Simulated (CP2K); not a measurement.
TiAu under changes of volume

One of the cells (17.588 Å³/atom); the others are scaled copies at fixed shape and fractional positions:

```
Au Ti
1.0
     2.98648    0.00000    0.00000
    -1.49324    2.58636    0.00000
     0.00000    0.00000    4.55402
Au Ti
1 1
Cartesian
  0.0000 1.7242 2.2770
  0.0000 0.0000 0.0000
```

Measurements of this composition are mostly on another form, of space group No. 51.

| Quantity | Value |
| --- | --- |
| Program | CP2K 2026.2 |
| Functional | PBEsol |
| Potentials or basis | POTENTIAL_UZH Au GTH-PBE-q11, Ti GTH-PBE-q12; TZVP-MOLOPT-PBE-GTH basis |
| Density cutoff | 6803 eV |
| k mesh | 10 × 10 × 6 |
| Occupations | fermi-dirac, width 0.05 eV |
| Spin | no spin polarisation |

| volume (Å³/atom) | energy over the lowest point (meV/atom) | pressure (GPa) |
| --- | --- | --- |
| 16.533 | 5.53 | 4.3 |
| 16.884 | 0.00 | 0.9 |
| 17.236 | ? | ? |
| 17.588 | 9.10 | -4.7 |
| 17.940 | 22.21 | -7.0 |
| 18.291 | 40.13 | -9.1 |
| 18.643 | 62.28 | -10.9 |

Problem. What does the run at 17.236 Å³/atom give?

Solution. Energy over the lowest point 1.46 meV/atom; pressure -2.1 GPa.

Worked out: A Birch-Murnaghan fit of order 3 (a polynomial in V^(-2/3)) to the other rows has its minimum at 16.98 Å³/atom with B0 = V·E''(V) = 149 GPa and B' = 5.0 at fixed shape and positions, which overstates the stiffness. It gives 1.45 meV/atom at 17.236 Å³/atom, against the run's 1.46, and -dE/dV = -2.1 GPa, against -2.1.

Energies are extrapolated to zero smearing.

Caveats: with these potentials and basis sets, volumes of gold and of layered tellurides can stand 1.5 % and more from those of plane-wave programs; the potentials were made for another functional, which shifts forces and pressure; the basis of atomic orbitals isn't converged, which shifts pressures, moduli and gaps.

Cost: 7 timed runs behind this (PBEsol single point; inputs of 2 atoms) took 89 s to 2.2 min of wall time each (median 2 min), on one thread of Arm Neoverse V2. Launch command: `OMP_NUM_THREADS=1 cp2k.psmp -i tiau_eos.inp -o tiau_eos.out`. The hosts were shared with other jobs, which can slow a run.
